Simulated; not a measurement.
# GaSe: the cost of one run

Code: an electronic-structure code. PAW datasets, plane waves. The values are computed, spin-unpolarised, and not measurements.

## 1. Starting point

The cell was relaxed beforehand with r2SCAN+rVV10.

It is trigonal, R3m (No. 160); a = 3.756 Å, c = 24.090 Å in the conventional setting, 24.53 Å³ an atom. Ga has 1 Ga at 2.43 Å and 3 Se at 2.46 Å; Se has 3 Ga at 2.46 Å.

Structure file:

```
CELL_PARAMETERS angstrom
1.87796 1.08424 8.02988
-1.87796 1.08424 8.02988
0.00000 -2.16848 8.02988
ATOMIC_POSITIONS crystal
Ga 0.94935 0.94935 0.94935
Ga 0.05030 0.05030 0.05030
Se 0.23468 0.23468 0.23468
Se 0.43167 0.43167 0.43167
```

## 2. PBE band path

Contents of input.yaml:

```yaml
crystal:
  lattice:
    - [1.8779585794, 1.0842398913, 8.0298776465]
    - [-1.8779585794, 1.0842398913, 8.0298776465]
    - [0.0, -2.1684797827, 8.0298776465]
  atoms:
    - { symbol: Ga, position: [0.9493487663, 0.9493487663, 0.9493487663] }
    - { symbol: Ga, position: [0.0502954175, 0.0502954175, 0.0502954175] }
    - { symbol: Se, position: [0.2346833855, 0.2346833855, 0.2346833855] }
    - { symbol: Se, position: [0.4316724307, 0.4316724307, 0.4316724307] }
kpoints:
  mp_grid: { grid: [8, 8, 8] }
  band_path:
    path:
      - [[0.0, 0.0, 0.0], [-0.5, -0.5, -0.5], [-0.5, -0.1788212940311, -0.8211787059689]]
      - [[-0.1788212940311, 0.1788212940311, -0.5], [-7.191981524567e-16, -7.191981524567e-16, -0.5], [0.0, 0.0, 0.0], [-8.391238474689e-16, 0.3394106470156, -0.3394106470156]]
      - [[-0.3394106470156, -6.586941696232e-16, -0.6605893529844], [-0.5, -3.58536785851e-16, -0.5], [0.0, 0.0, 0.0]]
    npoints: 10
hamiltonian:
  xc: pbe
scf:
  occupations: { method: fermi_dirac, width: 0.02 }
  n_extra_bands: 5
output:
  forces: true
  stress: true
  eigenvalues: true
```

On the command line:

```bash
$ dft run input.yaml --threads 2 --pin off --max-ram 2211MiB --backend cpu --events-out ev --progress --plain --runs-dir out
```

What time and memory should one allow on 2 threads of Intel Xeon Platinum 8175M at 2.50GHz (Skylake/Cascade Lake), shared host?

About 14 s, with a peak of 0.49 GiB.
